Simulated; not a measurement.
# CaCd2P2: an internal coordinate against the cell, part 2 of 4

Aim: map the energy of CaCd₂P₂ (P-3m1, No. 164; 5 atoms in the cell) over two coordinates, and find its wells, ridges and stiffness.

DFT LDA, scalar-relativistic, plane waves, PAW. Earlier steps stand in the parts before.

### 3 The relaxation

File input.yaml:

```yaml
crystal:
  lattice:
    - [4.2769997177, 0.0, 0.0]
    - [-2.1384998588, 3.7039904075, 0.0]
    - [0.0, 0.0, 7.031]
  atoms:
    - { symbol: Ca, position: [0.0, 0.0, 0.0] }
    - { symbol: Cd, position: [0.3333333333, 0.6666666667, 0.6369] }
    - { symbol: Cd, position: [0.6666666667, 0.3333333333, 0.3631] }
    - { symbol: P, position: [0.3333333333, 0.6666666667, 0.2405] }
    - { symbol: P, position: [0.6666666667, 0.3333333333, 0.7595] }
basis:
  ecutwfc: 420
kpoints:
  mp_grid: { grid: [9, 9, 4] }
hamiltonian:
  xc: lda
scf:
  occupations: { method: gaussian, width: 0.02 }
output:
  forces: true
  stress: true
  eigenvalues: true
relax:
  adjacent_minimum: "off"
  f_tol: 0.005
  max_steps: 80
  cell: { stress_tol: 0.05 }
```

Command:

```bash
$ dft run input.yaml --threads 1 --pin off --max-ram 2048MiB --backend cpu --events-out ev --progress --plain --runs-dir out
```

The program printed:

```text
Warning: RAYON_NUM_THREADS=1 ignored (pool sized by the plan → 1); use --threads N
Engine: dft, x86_64-unknown-linux-gnu
Pseudopotentials: kind: paw
Pseudopotential: Ca, paw, valence charge 10, recommended cutoff 420 eV (normal), Ca.paw
Pseudopotential: Cd, paw, valence charge 20, recommended cutoff 420 eV (normal), Cd.paw
Pseudopotential: P, paw, valence charge 5, recommended cutoff 420 eV (normal), P.paw
Functional definition: SPW92
  exchange = slater_x
  correlation = pw_c
Crystal: 5 atoms, lattice volume = 111.385 Å³
Basis set: ecut = 420 eV, 2177 PW (Γ)
Bands: 36, of which v1, the nominal top of the filled ones, is band 30 counted from 1 (29 counted from 0)
Symmetry: 12 space group operations
Space group: P-3m1 (ITA 164), of the structure as read, at distance tolerance 4.8e-5 Å
k-points: 43 of 324
Non-local potential: Ca, projectors of the file, l = 0: 3, l = 1: 2, l = 2: 2
Non-local potential: Cd, projectors of the file, l = 0: 3, l = 1: 2, l = 2: 2, l = 3: 1
Non-local potential: P, projectors of the file, l = 0: 2, l = 1: 2, l = 2: 2
PAW form: soft (Blöchl's): semilocal exchange-correlation on the pseudo side does not see the compensation charge
PAW frozen core: Ca, regenerated for the run's functional, and the local potential with it (the file was generated under x = pbe(κ = 0.804, μ = 0.2195149727645171), c = pbe(β = 0.06672455060314922))
PAW frozen core: Cd, regenerated for the run's functional, and the local potential with it (the file was generated under x = pbe(κ = 0.804, μ = 0.2195149727645171), c = pbe(β = 0.06672455060314922))
PAW frozen core: P, regenerated for the run's functional, and the local potential with it (the file was generated under x = pbe(κ = 0.804, μ = 0.2195149727645171), c = pbe(β = 0.06672455060314922))
PAW one-centre angular grid: Ca, 110 points (default); XC on 64 Gauss nodes
PAW one-centre angular grid: Cd, 590 points (default); XC on 64 Gauss nodes
PAW one-centre angular grid: P, 110 points (default); XC on 64 Gauss nodes
Initial density: superposition of atomic densities (neutral atoms: chi_scale 0, normalization atom), corrected by the library's trained network
Initial wavefunctions: pseudopotential atomic-orbital guess
Functional: x = slater, c = lda
SCF iter   1: F=—  HF=-19463.323929 eV  |F-HF|=—  |Δ(HF+E_count)|=         —  Δρ=8.12e-3  dr2=8.30e-2  ethr=1.77e-3  ⟨swp⟩=10.1  Hψ=7658  notcnv=0
preconditioner: auto → Resta (q_TF=auto, 2.461 Å⁻¹)  ε∞=4.7  [insulator: Δε(μ)=0.619 eV  Ē_g=11.850 eV  σ=0.020 eV  W_gap=1.00  n_scr=22 (ndim 8)  ℏωp=22.8 eV  f_vac=0.021  D(μ)=0.00/eV (n_scr^D=0)  ε∞_Penn≈4.7]
SCF iter   2: F=—  HF=-19463.303092 eV  |F-HF|=—  |Δ(HF+E_count)|=   2.08e-2  Δρ=3.47e-3  dr2=1.47e-2  ethr=1.38e-4  ⟨swp⟩=3.4  Hψ=2880  notcnv=0  defer=64
SCF iter   3: F=—  HF=-19463.299173 eV  |F-HF|=—  |Δ(HF+E_count)|=   3.92e-3  Δρ=9.11e-4  dr2=7.66e-4  ethr=2.44e-5  ⟨swp⟩=2.7  Hψ=1995  notcnv=0  defer=64
SCF iter   4: F=—  HF=-19463.299043 eV  |F-HF|=—  |Δ(HF+E_count)|=   1.30e-4  Δρ=2.31e-4  dr2=6.14e-5  ethr=1.28e-6  ⟨swp⟩=2.4  Hψ=2258  notcnv=0  defer=64
SCF iter   5: F=—  HF=-19463.299046 eV  |F-HF|=—  |Δ(HF+E_count)|=   3.50e-6  Δρ=6.11e-5  dr2=5.67e-6  ethr=1.02e-7  ⟨swp⟩=2.0  Hψ=2185  notcnv=0  defer=64
SCF iter   6: F=—  HF=-19463.299047 eV  |F-HF|=—  |Δ(HF+E_count)|=   4.77e-7  Δρ=2.06e-5  dr2=7.84e-7  ethr=9.45e-9  ⟨swp⟩=2.0  Hψ=2212  notcnv=0  defer=64
SCF iter   7: F=-19463.299047 eV  HF=-19463.299047 eV  |F-HF|=7.20e-10  |Δ(HF+E_count)|=   1.89e-8  Δρ=5.29e-6  dr2=5.43e-8  ethr=1.67e-10  ⟨swp⟩=8.5  Hψ=7334  notcnv=0
SCF 1 converged in 7 iterations: F = -19463.299047 eV  dr2 = 5.43e-8
relax step   1: F+E_penalty+E_count = -19463.29904663 eV  Δ(F+E_penalty+E_count) = +0.000e0 eV  max|allowed force component| = 9.302e-2 eV/Å  Δτ_max = 0.0000 Å  P = -4.020 GPa  Ω = 111.385 Å³  (7 SCF iters, dr2 threshold 1.00e-7 eV, accepted)
Crystal: 5 atoms, lattice volume = 101.639 Å³
Basis set: ecut = 420 eV, 1973 PW (Γ)
Initial density: handed on by an earlier stage of this run
Initial wavefunctions: those handed on with the density
iter 1 solved again at ethr=5.28e-4 eV; its pass at ethr=3.10e-3 eV (dr2=3.17e-1 eV) is discarded
SCF iter   1: F=—  HF=-19463.442145 eV  |F-HF|=—  |Δ(HF+E_count)|=         —  Δρ=7.55e-3  dr2=3.20e-1  ethr=5.28e-4  ⟨swp⟩=1.4  Hψ=8118  notcnv=0
preconditioner: auto → Resta (q_TF=auto, 2.499 Å⁻¹)  ε∞=5.0  [insulator: Δε(μ)=1.013 eV  Ē_g=11.985 eV  σ=0.020 eV  W_gap=1.00  n_scr=22 (ndim 8)  ℏωp=23.9 eV  f_vac=0.010  D(μ)=0.00/eV (n_scr^D=0)  ε∞_Penn≈5.0]
SCF iter   2: F=—  HF=-19463.377514 eV  |F-HF|=—  |Δ(HF+E_count)|=   6.46e-2  Δρ=2.42e-3  dr2=2.89e-2  ethr=5.28e-4  ⟨swp⟩=3.0  Hψ=2141  notcnv=0
SCF iter   3: F=—  HF=-19463.370807 eV  |F-HF|=—  |Δ(HF+E_count)|=   6.71e-3  Δρ=9.71e-4  dr2=1.61e-3  ethr=4.82e-5  ⟨swp⟩=3.0  Hψ=2335  notcnv=0  defer=64
SCF iter   4: F=—  HF=-19463.370340 eV  |F-HF|=—  |Δ(HF+E_count)|=   4.68e-4  Δρ=3.24e-4  dr2=1.44e-4  ethr=2.69e-6  ⟨swp⟩=2.1  Hψ=1810  notcnv=0  defer=64
SCF iter   5: F=—  HF=-19463.370312 eV  |F-HF|=—  |Δ(HF+E_count)|=   2.79e-5  Δρ=9.25e-5  dr2=1.18e-5  ethr=2.41e-7  ⟨swp⟩=2.8  Hψ=2583  notcnv=0  defer=64
SCF iter   6: F=—  HF=-19463.370312 eV  |F-HF|=—  |Δ(HF+E_count)|=   4.53e-7  Δρ=2.18e-5  dr2=6.33e-7  ethr=1.97e-8  ⟨swp⟩=2.9  Hψ=2527  notcnv=0  defer=64
SCF iter   7: F=-19463.370312 eV  HF=-19463.370312 eV  |F-HF|=2.65e-8  |Δ(HF+E_count)|=   3.51e-8  Δρ=7.01e-6  dr2=6.98e-8  ethr=8.33e-10  ⟨swp⟩=9.7  Hψ=6390  notcnv=0
SCF 2 converged in 7 iterations: F = -19463.370312 eV  dr2 = 6.98e-8
relax step   2: F+E_penalty+E_count = -19463.37031218 eV  Δ(F+E_penalty+E_count) = -7.127e-2 eV  max|allowed force component| = 1.722e-1 eV/Å  Δτ_max = 0.0275 Å  P = +2.079 GPa  Ω = 101.639 Å³  energy of the carried Pulay correction = +1.681e-3 eV  (7 SCF iters, dr2 threshold 5.00e-7 eV, accepted)
Crystal: 5 atoms, lattice volume = 104.665 Å³
Basis set: ecut = 420 eV, 1997 PW (Γ)
iter 1 solved again at ethr=5.46e-5 eV; its pass at ethr=3.10e-3 eV (dr2=3.28e-2 eV) is discarded
SCF iter   1: F=—  HF=-19463.398636 eV  |F-HF|=—  |Δ(HF+E_count)|=         —  Δρ=2.60e-3  dr2=3.33e-2  ethr=5.46e-5  ⟨swp⟩=2.1  Hψ=8114  notcnv=0
preconditioner: auto → Resta (q_TF=auto, 2.487 Å⁻¹)  ε∞=4.8  [insulator: Δε(μ)=0.881 eV  Ē_g=12.132 eV  σ=0.020 eV  W_gap=1.00  n_scr=22 (ndim 8)  ℏωp=23.5 eV  f_vac=0.018  D(μ)=0.00/eV (n_scr^D=0)  ε∞_Penn≈4.8]
SCF iter   2: F=—  HF=-19463.391753 eV  |F-HF|=—  |Δ(HF+E_count)|=   6.88e-3  Δρ=8.39e-4  dr2=2.69e-3  ethr=5.46e-5  ⟨swp⟩=3.0  Hψ=2137  notcnv=0
SCF iter   3: F=—  HF=-19463.391149 eV  |F-HF|=—  |Δ(HF+E_count)|=   6.05e-4  Δρ=3.42e-4  dr2=1.74e-4  ethr=4.48e-6  ⟨swp⟩=2.2  Hψ=2048  notcnv=0
SCF iter   4: F=—  HF=-19463.391104 eV  |F-HF|=—  |Δ(HF+E_count)|=   4.42e-5  Δρ=1.14e-4  dr2=1.86e-5  ethr=2.90e-7  ⟨swp⟩=2.4  Hψ=2078  notcnv=0
SCF iter   5: F=—  HF=-19463.391102 eV  |F-HF|=—  |Δ(HF+E_count)|=   2.57e-6  Δρ=3.38e-5  dr2=1.59e-6  ethr=3.11e-8  ⟨swp⟩=2.1  Hψ=2257  notcnv=0
SCF iter   6: F=-19463.391102 eV  HF=-19463.391102 eV  |F-HF|=3.13e-10  |Δ(HF+E_count)|=   1.07e-7  Δρ=7.10e-6  dr2=6.51e-8  ethr=8.33e-10  ⟨swp⟩=6.8  Hψ=6360  notcnv=0
SCF 3 converged in 6 iterations: F = -19463.391102 eV  dr2 = 6.51e-8
relax step   3: F+E_penalty+E_count = -19463.39110191 eV  Δ(F+E_penalty+E_count) = -2.079e-2 eV  max|allowed force component| = 4.180e-2 eV/Å  Δτ_max = 0.0311 Å  P = -0.290 GPa  Ω = 104.665 Å³  energy of the carried Pulay correction = +1.143e-3 eV  (6 SCF iters, dr2 threshold 5.00e-7 eV, accepted)
Crystal: 5 atoms, lattice volume = 104.443 Å³
Basis set: ecut = 420 eV, 1985 PW (Γ)
iter 1 solved again at ethr=1.51e-7 eV; its pass at ethr=3.10e-3 eV (dr2=9.05e-5 eV) is discarded
SCF iter   1: F=—  HF=-19463.391773 eV  |F-HF|=—  |Δ(HF+E_count)|=         —  Δρ=2.37e-4  dr2=1.03e-4  ethr=1.51e-7  ⟨swp⟩=3.0  Hψ=7804  notcnv=0
preconditioner: auto → Resta (q_TF=auto, 2.488 Å⁻¹)  ε∞=4.8  [insulator: Δε(μ)=0.907 eV  Ē_g=12.080 eV  σ=0.020 eV  W_gap=1.00  n_scr=22 (ndim 8)  ℏωp=23.5 eV  f_vac=0.015  D(μ)=0.00/eV (n_scr^D=0)  ε∞_Penn≈4.8]
SCF iter   2: F=—  HF=-19463.391746 eV  |F-HF|=—  |Δ(HF+E_count)|=   2.68e-5  Δρ=8.76e-5  dr2=1.05e-5  ethr=1.51e-7  ⟨swp⟩=2.0  Hψ=2240  notcnv=0
SCF iter   3: F=—  HF=-19463.391743 eV  |F-HF|=—  |Δ(HF+E_count)|=   2.75e-6  Δρ=3.35e-5  dr2=1.27e-6  ethr=1.75e-8  ⟨swp⟩=2.1  Hψ=2203  notcnv=0
SCF iter   4: F=-19463.391743 eV  HF=-19463.391743 eV  |F-HF|=3.57e-8  |Δ(HF+E_count)|=   2.11e-7  Δρ=9.79e-6  dr2=1.25e-7  ethr=6.00e-10  ⟨swp⟩=6.9  Hψ=6290  notcnv=0
SCF 4 converged in 4 iterations: F = -19463.391743 eV  dr2 = 1.25e-7
relax step   4: F+E_penalty+E_count = -19463.39174301 eV  Δ(F+E_penalty+E_count) = -6.411e-4 eV  max|allowed force component| = 1.847e-2 eV/Å  Δτ_max = 0.0044 Å  P = -0.067 GPa  Ω = 104.443 Å³  energy of the carried Pulay correction = +1.182e-3 eV  (4 SCF iters, dr2 threshold 3.60e-7 eV, accepted)
Crystal: 5 atoms, lattice volume = 104.374 Å³
iter 1 solved again at ethr=2.57e-8 eV; its pass at ethr=3.10e-3 eV (dr2=1.54e-5 eV) is discarded
SCF iter   1: F=—  HF=-19463.391849 eV  |F-HF|=—  |Δ(HF+E_count)|=         —  Δρ=1.20e-4  dr2=1.73e-5  ethr=2.57e-8  ⟨swp⟩=3.4  Hψ=7800  notcnv=0
preconditioner: auto → Resta (q_TF=auto, 2.488 Å⁻¹)  ε∞=4.8  [insulator: Δε(μ)=0.912 eV  Ē_g=12.085 eV  σ=0.020 eV  W_gap=1.00  n_scr=22 (ndim 8)  ℏωp=23.6 eV  f_vac=0.015  D(μ)=0.00/eV (n_scr^D=0)  ε∞_Penn≈4.8]
SCF iter   2: F=—  HF=-19463.391845 eV  |F-HF|=—  |Δ(HF+E_count)|=   4.35e-6  Δρ=5.76e-5  dr2=2.75e-6  ethr=2.57e-8  ⟨swp⟩=2.0  Hψ=2203  notcnv=0
SCF iter   3: F=—  HF=-19463.391844 eV  |F-HF|=—  |Δ(HF+E_count)|=   6.81e-7  Δρ=1.67e-5  dr2=2.33e-7  ethr=4.58e-9  ⟨swp⟩=2.2  Hψ=2150  notcnv=0
SCF iter   4: F=-19463.391844 eV  HF=-19463.391844 eV  |F-HF|=5.18e-9  |Δ(HF+E_count)|=   3.24e-8  Δρ=4.21e-6  dr2=1.97e-8  ethr=3.55e-11  ⟨swp⟩=4.2  Hψ=7045  notcnv=0
SCF 5 converged in 4 iterations: F = -19463.391844 eV  dr2 = 1.97e-8
relax step   5: F+E_penalty+E_count = -19463.39184420 eV  Δ(F+E_penalty+E_count) = -1.012e-4 eV  max|allowed force component| = 6.839e-3 eV/Å  Δτ_max = 0.0038 Å  P = +0.000 GPa  Ω = 104.374 Å³  energy of the carried Pulay correction = +1.194e-3 eV  (4 SCF iters, dr2 threshold 2.13e-8 eV, accepted)
Crystal: 5 atoms, lattice volume = 104.362 Å³
iter 1 solved again at ethr=3.72e-9 eV; its pass at ethr=3.10e-3 eV (dr2=2.23e-6 eV) is discarded
SCF iter   1: F=—  HF=-19463.391857 eV  |F-HF|=—  |Δ(HF+E_count)|=         —  Δρ=3.36e-5  dr2=2.26e-6  ethr=3.72e-9  ⟨swp⟩=3.2  Hψ=7652  notcnv=0
preconditioner: auto → Resta (q_TF=auto, 2.488 Å⁻¹)  ε∞=4.8  [insulator: Δε(μ)=0.911 eV  Ē_g=12.086 eV  σ=0.020 eV  W_gap=1.00  n_scr=22 (ndim 8)  ℏωp=23.6 eV  f_vac=0.015  D(μ)=0.00/eV (n_scr^D=0)  ε∞_Penn≈4.8]
SCF iter   2: F=—  HF=-19463.391857 eV  |F-HF|=—  |Δ(HF+E_count)|=   4.90e-7  Δρ=1.71e-5  dr2=3.50e-7  ethr=3.72e-9  ⟨swp⟩=2.0  Hψ=1744  notcnv=0
SCF iter   3: F=—  HF=-19463.391857 eV  |F-HF|=—  |Δ(HF+E_count)|=   9.18e-8  Δρ=4.49e-6  dr2=2.14e-8  ethr=5.83e-10  ⟨swp⟩=2.0  Hψ=1745  notcnv=0
SCF iter   4: F=-19463.391857 eV  HF=-19463.391857 eV  |F-HF|=4.00e-10  |Δ(HF+E_count)|=   4.39e-9  Δρ=8.86e-7  dr2=1.25e-9  ethr=4.87e-12  ⟨swp⟩=6.0  Hψ=6264  notcnv=0
SCF 6 converged in 4 iterations: F = -19463.391857 eV  dr2 = 1.25e-9
relax step   6: F+E_penalty+E_count = -19463.39185652 eV  Δ(F+E_penalty+E_count) = -1.233e-5 eV  max|allowed force component| = 1.760e-3 eV/Å  Δτ_max = 0.0010 Å  P = +0.002 GPa  Ω = 104.362 Å³  energy of the carried Pulay correction = +1.196e-3 eV  (4 SCF iters, dr2 threshold 2.92e-9 eV, accepted)
Initial wavefunctions: pseudopotential atomic-orbital guess (no wavefunctions were taken with the density)
iter 1 solved again at ethr=5.58e-7 eV; its pass at ethr=3.10e-3 eV (dr2=3.35e-4 eV) is discarded
SCF iter   1: F=—  HF=-19463.390806 eV  |F-HF|=—  |Δ(HF+E_count)|=         —  Δρ=8.82e-5  dr2=1.25e-6  ethr=5.58e-7  ⟨swp⟩=3.0  Hψ=11489  notcnv=0
SCF iter   2: F=—  HF=-19463.390788 eV  |F-HF|=—  |Δ(HF+E_count)|=   1.86e-5  Δρ=4.18e-5  dr2=3.32e-7  ethr=2.08e-9  ⟨swp⟩=2.2  Hψ=2845  notcnv=0
SCF iter   3: F=—  HF=-19463.390788 eV  |F-HF|=—  |Δ(HF+E_count)|=   6.87e-8  Δρ=1.07e-5  dr2=1.96e-8  ethr=5.53e-10  ⟨swp⟩=2.3  Hψ=2838  notcnv=0
SCF iter   4: F=—  HF=-19463.390788 eV  |F-HF|=—  |Δ(HF+E_count)|=   3.02e-9  Δρ=8.04e-7  dr2=2.43e-10  ethr=3.27e-11  ⟨swp⟩=2.5  Hψ=3031  notcnv=0
SCF iter   5: F=-19463.390788 eV  HF=-19463.390788 eV  |F-HF|=2.18e-11  |Δ(HF+E_count)|=  2.04e-10  Δρ=1.91e-7  dr2=4.53e-11  ethr=1.00e-12  ⟨swp⟩=5.6  Hψ=5870  notcnv=0
SCF 7 converged in 5 iterations: F = -19463.390788 eV  dr2 = 4.53e-11
relax step   7: F+E_penalty+E_count = -19463.39078763 eV  Δ(F+E_penalty+E_count) = +1.069e-3 eV  max|allowed force component| = 1.782e-3 eV/Å  Δτ_max = 0.0000 Å  P = -0.004 GPa  Ω = 104.362 Å³  stress off target by 1.37e-2 GPa  SCF on the basis re-selected at this cell (its energy is not comparable with the rows above)  (5 SCF iters)
basis re-selected at this cell: Δ(F+E_penalty+E_count) = +1.069e-3 eV, ΔP = -0.006 GPa vs the last step (what re-selecting the basis moved, of the pressure what is left beyond the Pulay correction that the steps carried, after the strain that the cell walked since its last selection, with what the two solves' SCF thresholds leave and, on support functions, any second-order correction that the steps lacked; it is no measure of the basis error at this ecutwfc). This SCF's stress stands 1.37e-2 GPa from its target on what of the cell is left free (relax.cell.stress_tol is 5.00e-2 GPa) and its largest allowed force component is 1.78e-3 eV/Å (relax.f_tol is 5.00e-3 eV/Å): within both
SCF converged after 5 iterations
Free energy (F): -19463.390788 eV
Harris-Foulkes:  -19463.390788 eV  (|F-HF|=2.18e-11)
Internal energy: -19463.390788 eV  (E = F + TS)
E sigma→0 (E₀):  -19463.390788 eV
Fermi energy:    10.885971 eV
--- Per-component energies (eV) ---
  E_band       = -1009.576176
  E_kinetic    = 1431.908206
  E_local      = -8503.446659  (includes V_loc(G=0)·N_el)
  E_nonlocal   = 217.737767
  E_hartree    = 3872.360237
  E_xc         = -611.931475
  E_vxc        = -738.866978  (∫ρ·V_xc dr)
  E_paw        = -9789.048609  (= ΣΔE_a)
  E_vpaw       = -1161.628633  (= ΣTr[D̂ρ^β])
  E_aug_tail   = 0.000023  (compensation charges beyond the density's cutoff)
  E_ewald      = -6083.021283
  E_core_change = 2.051006  (= ΣΔE_core)
  E_smearing   = -0.000000  (= −TS)
  E_closure    = 0.000000  (closes the sum)
  Σ components = -19463.390788   (vs F -19463.390788, Δ=0.00e0)
--- Forces (eV/Å), atoms counted from 1 ---
  atom   1  Ca    -0.00000000     0.00000000     0.00000000
  atom   2  Cd    -0.00000000     0.00000000    -0.00086543
  atom   3  Cd     0.00000000    -0.00000000     0.00086543
  atom   4  P     -0.00000000     0.00000000     0.00178234
  atom   5  P      0.00000000    -0.00000000    -0.00178234
  max |Σ_I F_I| component: 2.78e-17 eV/Å
--- Stress (GPa, compression-positive) ---
        0.000716      -0.000000      -0.000000
       -0.000000       0.000716       0.000000
       -0.000000       0.000000      -0.013710
  P = ⅓ Tr σ = -0.0041 GPa (-0.041 kbar)
--- Band table (eV; the first three rows and the last of 43) ---
  k-point 0: bands = ["-92.1323", "-92.1304", "-53.2784", "-53.2762", "-53.2762", "-53.2667", "-53.2667", "-53.2665", "-29.8571", "-11.2089", "-11.1118", "-11.1118", "-1.0987", "-0.4045", "1.2141", "1.2141", "1.2526", "1.2526", "1.6666", "1.6666", "1.8621", "2.0671", "2.0671", "2.1473", "5.1004", "9.0366", "9.0366", "10.2976", "10.4303", "10.4303", "11.3413", "11.5400", "12.7265", "12.9341", "12.9341", "14.1648"]
  k-point 1: bands = ["-92.1323", "-92.1304", "-53.2784", "-53.2762", "-53.2762", "-53.2667", "-53.2667", "-53.2665", "-29.8571", "-11.2092", "-11.1118", "-11.1118", "-0.9827", "-0.4816", "1.2089", "1.2089", "1.2558", "1.2558", "1.6728", "1.6728", "1.7917", "1.9545", "2.0621", "2.0621", "5.6705", "9.1743", "9.1743", "9.2725", "10.1703", "10.1703", "11.4448", "12.1566", "13.0329", "13.0329", "13.1435", "14.2340"]
  k-point 2: bands = ["-92.1323", "-92.1304", "-53.2784", "-53.2762", "-53.2762", "-53.2667", "-53.2667", "-53.2665", "-29.8571", "-11.2095", "-11.1118", "-11.1118", "-0.7135", "-0.7120", "1.2038", "1.2038", "1.2590", "1.2590", "1.6192", "1.6788", "1.6788", "1.9067", "2.0570", "2.0570", "6.3857", "8.4002", "9.4254", "9.4254", "9.8140", "9.8140", "11.4875", "12.2406", "13.0477", "13.0477", "14.4292", "14.6715"]
  k-point 42: bands = ["-92.1313", "-92.1313", "-53.2788", "-53.2788", "-53.2777", "-53.2656", "-53.2653", "-53.2653", "-29.8519", "-11.1867", "-11.1685", "-11.1685", "-0.2966", "-0.2966", "1.3285", "1.4758", "1.5130", "1.5130", "1.6324", "1.7475", "1.7475", "1.9207", "2.6858", "2.6858", "5.3834", "5.3834", "6.6809", "7.5736", "8.7654", "8.7654", "12.5479", "12.5479", "13.8559", "14.3819", "14.3819", "14.7003"]
--- Relaxed structure (6 steps of the walk, 6 accepted, 1 SCFs on fresh bases) ---
  F+E_penalty+E_count = -19463.39078763 eV   max|allowed force component| = 1.782e-3 eV/Å   (the final SCF, on the basis selected at the relaxed cell)
  cell:  # Å, volume = 104.3624 Å³
    - [4.199011153907756, -2.8341154498308946e-11, -4.9313850414342124e-29]
    - [-2.099505576929334, 3.6364503300724964, -6.326592308860871e-18]
    - [-1.6212097272514085e-28, -1.2009283402479134e-17, 6.834696106841278]
  atoms:
    - { symbol: Ca, position: [5.29055360303008e-34, 3.1370970366727858e-34, 1.2336250006946347e-19] }
    - { symbol: Cd, position: [0.33333333333333326, 0.6666666666666667, 0.638468732674475] }
    - { symbol: Cd, position: [0.6666666666666663, 0.33333333333333337, 0.3615312673255249] }
    - { symbol: P, position: [0.33333333333333326, 0.6666666666666667, 0.23760025928117165] }
    - { symbol: P, position: [0.6666666666666663, 0.33333333333333337, 0.7623997407188283] }
```

Run time: 39 s. Hardware: 1 thread of Intel Xeon Platinum 8375C at 2.90GHz (Ice Lake), shared host; peak memory 0.5 GiB.

The steps of the relaxation:

| step | E - E(step 1) (eV/cell) | largest force component (eV/Å) | pressure (GPa) | volume (Å³) |
| --- | --- | --- | --- | --- |
| 1 | 0.0000 | 0.0930 | -4.02 | 111.38 |
| 2 | -0.0713 | 0.1722 | 2.08 | 101.64 |
| 3 | -0.0921 | 0.0418 | -0.29 | 104.66 |
| 4 | -0.0927 | 0.0185 | -0.07 | 104.44 |
| 5 | -0.0928 | 0.0068 | 0.00 | 104.37 |
| 6 | -0.0928 | 0.0018 | 0.00 | 104.36 |
| 7 | -0.0917 | 0.0018 | 0.00 | 104.36 |

Step 1 is the start. Step 7 repeats the geometry before it on a plane-wave basis chosen anew for that cell, so its energy need not be comparable with the rows above.

|  | before | after | change |
| --- | --- | --- | --- |
| a (Å) | 4.277 | 4.199 | -1.8 % |
| b (Å) | 4.277 | 4.199 | -1.8 % |
| c (Å) | 7.031 | 6.835 | -2.8 % |
| volume (Å³/atom) | 22.28 | 20.87 | -6.3 % |
| shortest distance (Å) | 2.615 | 2.568 | -1.8 % |
| space group (0.01 Å) | P-3m1 | P-3m1 | same |

Forces and stress were held to the start's 12 operations: a distortion of lower symmetry was not tested.

[end of part 2 of 4]
